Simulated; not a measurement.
CH2F2 on a (100) slab of ZrN (Fm-3m (No. 225)), 3 planes, outer planes ZrN (top) and ZrN (bottom), 1 a cell of 41.6 Å², relaxed and still whole (its atoms last):

```yaml
crystal:
  lattice:
    - [6.44759, 0.00000, 0.00000]
    - [0.00000, 6.44759, 0.00000]
    - [0.00000, 0.00000, 24.33854]
  atoms:
    - { symbol: Zr, position: [0.25000, 0.25000, 0.32870] }
    - { symbol: Zr, position: [0.25000, 0.75000, 0.32870] }
    - { symbol: Zr, position: [0.75000, 0.25000, 0.32870] }
    - { symbol: Zr, position: [0.75000, 0.75000, 0.32870] }
    - { symbol: N, position: [0.50000, 0.50000, 0.32870] }
    - { symbol: N, position: [0.50000, 0.00000, 0.32870] }
    - { symbol: N, position: [0.00000, 0.50000, 0.32870] }
    - { symbol: N, position: [0.00000, 0.00000, 0.32870] }
    - { symbol: Zr, position: [0.50069, 0.49994, 0.42089] }
    - { symbol: Zr, position: [0.50079, 0.99993, 0.42084] }
    - { symbol: Zr, position: [0.99919, 0.49994, 0.42072] }
    - { symbol: Zr, position: [0.99902, 0.99994, 0.42076] }
    - { symbol: N, position: [0.74994, 0.75014, 0.41889] }
    - { symbol: N, position: [0.74994, 0.24971, 0.41885] }
    - { symbol: N, position: [0.24991, 0.74990, 0.41920] }
    - { symbol: N, position: [0.24991, 0.24997, 0.41919] }
    - { symbol: Zr, position: [0.75025, 0.74987, 0.50987] }
    - { symbol: Zr, position: [0.75034, 0.24976, 0.50986] }
    - { symbol: Zr, position: [0.24915, 0.75072, 0.50921] }
    - { symbol: Zr, position: [0.24914, 0.24908, 0.50919] }
    - { symbol: N, position: [0.00002, 0.99981, 0.51777] }
    - { symbol: N, position: [0.00038, 0.49991, 0.51668] }
    - { symbol: N, position: [0.49957, 0.99986, 0.51785] }
    - { symbol: N, position: [0.49957, 0.49985, 0.51764] }
    - { symbol: F, position: [0.74938, 0.32528, 0.62185] }
    - { symbol: C, position: [0.63947, 0.49833, 0.63854] }
    - { symbol: F, position: [0.74758, 0.67295, 0.62209] }
    - { symbol: H, position: [0.63428, 0.49761, 0.68362] }
    - { symbol: H, position: [0.48953, 0.49781, 0.61718] }
```

These are results of DFT PBE+D3(BJ), scalar-relativistic, plane waves, PAW, not measurements. Settings: cutoff 420 eV, Γ-centred mesh 3×3×1 on the computed 29-atom cell, Gaussian smearing of 0.10 eV; no spin polarisation. The cell repeats along c with a dipole correction in the vacuum.

It binds with 0.42 eV a molecule against the clean slab and the free molecule (no zero-point or thermal terms); its shortest contact is H–N 2.42 Å. Take first-order desorption with no barrier to adsorption, no reaction on the face and an assumed prefactor of 10^13 s⁻¹.

(1) How long does a molecule stay at 300 K?

(2) Where does its peak lie in a desorption experiment heated at 1 K/s?

(3) Is this physisorption or chemisorption?

Answers

(1) τ = ν⁻¹·exp(E/k_BT) with k_BT = 0.0259 eV: E/k_BT = 16.2, so τ ≈ 1×10^-6 s. At about one hit a site a second (10⁻⁶ mbar) the coverage is near τ × 1 s⁻¹, so a layer needs roughly 9×10^-1 mbar.

(2) The peak obeys E/(k_B·T_p²) = (ν/β)·exp(−E/k_BT_p). Solving gives T_p ≈ 155 K (E/k_BT_p = 31.5). An error of 0.1 eV in E moves it by about 37 K, and larger molecules have larger prefactors, which lowers it.

(3) The tightest contact, F–Zr 2.77 Å, is 1.19 times the sum of covalent radii, and deformation and lateral interaction add up to +0.02 eV; about 0.01 e cross the plane between them. It lies between the two: closer or more distorted than a van der Waals contact, longer than a covalent bond.

Wall time of the runs, where recorded: PBE+D3(BJ) cell relaxation (2 atoms), 3.6 s; PBE+D3(BJ) single point (3 runs, 5 to 29 atoms), 3.3 to 36 s each; PBE+D3(BJ) relaxation (4 runs, 5 to 29 atoms), 15 s to 21 min each. They ran on 4 threads of Arm Neoverse V1 or Arm Neoverse V2. Launch command of the longest: `dft run input.yaml --threads 4 --pin off --max-ram 10240MiB --backend cpu --events-out ev --progress --plain --runs-dir out`. This isn't a like-for-like benchmark. The hosts were shared, and the program was a development build.
